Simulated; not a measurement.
Clean, relaxed (011) surface of PtSe$_{2}$, space group P-3m1 (No. 164) (top face towards +c; atoms held fixed, by place in the list: 1, 2, 3, 4):

```yaml
crystal:
  lattice:
    - [3.76072, 0.00000, 0.00000]
    - [-1.88036, 5.85313, 0.00000]
    - [0.00000, 0.00000, 22.80547]
  atoms:
    - { symbol: Se, position: [0.98678, 0.97355, 0.37272] }
    - { symbol: Pt, position: [0.34519, 0.69038, 0.38134] }
    - { symbol: Se, position: [0.70360, 0.40721, 0.38996] }
    - { symbol: Se, position: [0.33197, 0.66393, 0.49138] }
    - { symbol: Pt, position: [0.68525, 0.36956, 0.49598] }
    - { symbol: Se, position: [0.04200, 0.08212, 0.49040] }
    - { symbol: Se, position: [0.65666, 0.31199, 0.60510] }
    - { symbol: Pt, position: [0.01896, 0.03637, 0.60427] }
    - { symbol: Se, position: [0.38421, 0.76673, 0.60546] }
```

Computed with DFT PBEsol, scalar-relativistic, plane waves, PAW. Settings: cutoff 420 eV, Γ-centred mesh 8×5×1 on the computed 9-atom cell, Gaussian smearing of 0.10 eV; no spin polarisation. A dipole correction removes the field between periodic images along c.

B (atom) is adsorbed on the top face, one adsorbate per 22.0 Å², and relaxed from 2 starting sites (fractions of a and b). E_ads counts from the clean slab and the free adsorbate (spin-polarised where it has unpaired electrons); negative means bound. Heights count from the highest slab atom after relaxation. Δφ is the top face's. Δp counts per cell along +c. Bonded neighbours lie within 1.25 times the sum of covalent radii (1.35 for H) and, on that scale, within 12 % of the closest. With the adsorbate the cell is lengthened along c to keep the vacuum.

```tsv
start	ends at	E_ads (eV)	height (Å)	shortest contact	Δφ (eV)	Δp (e·Å)
top (Se) at (0.38, 0.77)	(0.51, 0.01), 3 bonded neighbours (Pt and Se)	-4.09	0.80	B–Se 1.95 Å	-0.05	+0.030
hollow (Se-Se-Pt) at (0.35, 0.04)	(0.52, 0.03), 4 bonded neighbours (Pt and Se)	-4.08	0.81	B–Se 1.97 Å	-0.07	+0.033
```

Among the sites tried, the lowest end comes from the top (Se) at (0.38, 0.77) start; the hollow (Se-Se-Pt) at (0.35, 0.04) start ended within 0.02 eV of it, though not always at the same place; other sites may lie lower.

Each end is the local minimum or symmetric point that its start leads to. The slab is only 5.8 Å thick, so the energies aren't converged with thickness.

For at least one of the starts the bottom face's work function also shifts by over 0.1 eV: the slab is too thin to screen the adsorbate, so the work functions aren't converged with thickness.

Spin polarisation was left out, and a magnetic state may lie lower.

Cost: 3 runs of about 24 core-minutes in all, on AMD EPYC 9R45 (Zen 5) (shared hosts).